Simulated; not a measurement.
# AlN: generalised stacking fault

Level of theory: DFT PBE, scalar-relativistic, plane waves, PAW. Settings: plane waves to 420 eV, k-mesh 8×8×2 (Γ-centred), Gaussian smearing 0.05 eV. No spin polarisation. Energies are free energies at this smearing, counted from the undisturbed cell; pressure is positive in compression.

Zero of the scan (as given, not relaxed at this level; it stands at 4.9 GPa; this zinc-blende form isn't the usual structure):

```
Al N
1.0
     2.18399   -2.18399    0.00000
     2.18399    0.00000   -2.18399
     8.73597    8.73597    8.73597
Al N
6 6
Direct
  0.66667 0.66667 0.06247
  0.00000 0.00000 0.89580
  0.33333 0.33333 0.22913
  0.66667 0.66667 0.56247
  0.00000 0.00000 0.39580
  0.33333 0.33333 0.72913
  0.66667 0.66667 0.43747
  0.00000 0.00000 0.27080
  0.33333 0.33333 0.60413
  0.66667 0.66667 0.93747
  0.00000 0.00000 0.77080
  0.33333 0.33333 0.10413
```

The cut lies on the cell's a–b face, a (1 -1 1) plane (indices in the standard cell, whose axes needn't be the Cartesian ones shown) of area 8.26 Å², between layers 1.89 Å apart. Vector c is tilted by f times 1·a + 0·b (length 3.089 Å) with the atoms' Cartesian places fixed: one unrelaxed fault a cell.

**Question.** Over the sampled range (0.0000 to 0.5000), is the undisturbed cell the lowest point?

**Answer.** Yes, every other sampled point lies higher.

**Question.** Does the gap on the k-mesh survive along the scan?

**Answer.** It is 3.33 eV in the undisturbed cell and stays between 2.93 and 3.33 eV.

The scan:

```tsv
f	γ (mJ/m²)
0.0000	0
0.1000	193
0.2000	748
0.3000	1528
0.4000	2229
0.5000	2512
```

Cost: 6 of the runs behind this (PBE single point; inputs of 12 atoms) needed 2.5 to 15 s of wall time each (median 11 s), on 2 threads of Intel Xeon Platinum 8259CL (Skylake/Cascade Lake) or Intel Xeon Platinum 8488C (Sapphire Rapids). Launch command: `dft run input.yaml --threads 2 --pin off --max-ram 5120MiB --backend cpu --events-out ev --progress --plain --runs-dir out`. The hosts were shared, and the program was a development build.
